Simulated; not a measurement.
## What DFT gives for Ba$_{2}$LaAg$_{5}$S$_{6}$

```yaml
crystal:
  lattice:
    - [6.91645, 2.10293, 0.00000]
    - [6.91645, -2.10293, 0.00000]
    - [0.93509, 0.00000, -11.11238]
  atoms:
    - { symbol: Ag, position: [0.01946, 0.01946, 0.74540] }
    - { symbol: Ag, position: [0.98054, 0.98054, 0.25460] }
    - { symbol: Ag, position: [0.00000, 0.00000, 0.00000] }
    - { symbol: Ba, position: [0.25106, 0.25106, 0.29239] }
    - { symbol: Ba, position: [0.74894, 0.74894, 0.70761] }
    - { symbol: La, position: [0.50000, 0.50000, 0.50000] }
    - { symbol: S, position: [0.15700, 0.15700, 0.89840] }
    - { symbol: S, position: [0.84300, 0.84300, 0.10160] }
    - { symbol: S, position: [0.13360, 0.13360, 0.55150] }
    - { symbol: S, position: [0.86640, 0.86640, 0.44850] }
    - { symbol: Ag, position: [0.35050, 0.35050, 0.96514] }
    - { symbol: Ag, position: [0.64950, 0.64950, 0.03486] }
    - { symbol: S, position: [0.41360, 0.41360, 0.74370] }
    - { symbol: S, position: [0.58640, 0.58640, 0.25630] }
```

The numbers come from plane-wave PAW DFT: LDA, no spin polarisation, 420 eV, 6×6×3 Γ-centred k points, cold occupations (width 0.0802 eV). Nothing was relaxed.

What does the stress say?

The pressure is -3.2 GPa (compression positive), so with the atoms held at these fractions the cell would first shrink.

What is the band gap?

The gap is 1.15 eV, indirect (the least direct gap found is 1.33 eV).

Which atom feels the largest force, and which way?

The largest is on S9 (and as large on other atoms): 0.20 eV/Å, components (-0.15, 0.00, -0.14). It makes 15° with the line to a nearest neighbour, Ag1 at 2.57 Å, pointing towards it.

How is the charge shared?

Bader charges in e: Ba +1.39, La +1.74, Ag +0.20 to +0.27, S -1.16 to -0.76. In the mean La gives up most and S takes most.

What do density and ELF say about some of the short contacts?

Ag–S at 2.36 Å: least valence density 0.57 e/Å³ and ELF 0.33 there. Ag–Ag at 2.83 Å: least valence density 0.23 e/Å³ and ELF 0.15 there. La–S at 2.88 Å: least valence density 0.28 e/Å³ and ELF 0.21 there. Both are smooth PAW fields, read partly inside the augmentation spheres.

Origin: a database entry at a rescaled volume. Caveats: f levels without a U or exact exchange are poorly placed.

Timing: the run behind this (14 atoms in its input) took 4.3 min of wall time on one thread (processor not recorded). The program was a development build.
